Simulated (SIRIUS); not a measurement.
**AlP under changes of volume**

One of the cells (20.651 Å³/atom); the others are scaled copies at fixed shape and fractional positions:

```
P Al
1.0
     0.00000    2.74355    2.74355
     2.74355    0.00000    2.74355
     2.74355    2.74355    0.00000
P Al
1 1
Cartesian
  4.1153 4.1153 4.1153
  0.0000 0.0000 0.0000
```

```yaml
Program: SIRIUS 7.10.0
Functional: PBE
Potentials_or_basis: PseudoDojo 0.4.1 PBE standard (scalar relativistic)
Cutoff: 611 eV
Density_cutoff: 2443 eV
k_mesh: 8 × 8 × 8
Occupations: fermi-dirac, width 0.05 eV
Spin: no spin polarisation
```

| volume (Å³/atom) | energy over the lowest point (meV/atom) | pressure (GPa) | gap on the mesh (eV) |
| --- | --- | --- | --- |
| 19.031 | ? | ? | ? |
| 19.436 | 28.26 | 6.8 | 1.48 |
| 19.841 | 13.86 | 4.6 | 1.53 |
| 20.651 | 0.20 | 0.9 | 1.60 |
| 21.056 | 0.00 | -0.7 | 1.64 |
| 21.461 | 3.67 | -2.2 | 1.68 |

Task: What does the run at 19.031 Å³/atom give?

Result: Energy over the lowest point 48.42 meV/atom; pressure 9.2 GPa; gap on the mesh 1.44 eV.

Worked out: A Birch-Murnaghan fit of order 3 (a polynomial in V^(-2/3)) to the other rows has its minimum at 20.87 Å³/atom with B0 = V·E''(V) = 82 GPa and B' = 4.1. It gives 48.42 meV/atom at 19.031 Å³/atom, against the run's 48.42, and -dE/dV = 9.2 GPa, against 9.2. A straight line through the other rows of the gap, of slope 1.97 eV per unit of ln V, extrapolates to 1.44 eV, against the run's 1.44.

Energies are extrapolated to zero smearing.

A mesh can miss the band edges.

Cost: 6 timed runs behind this (PBE single point; inputs of 2 atoms) needed 15 to 16 s of wall time each (median 16 s), on one thread of Arm Neoverse V1. The hosts were shared, so the times are rough.
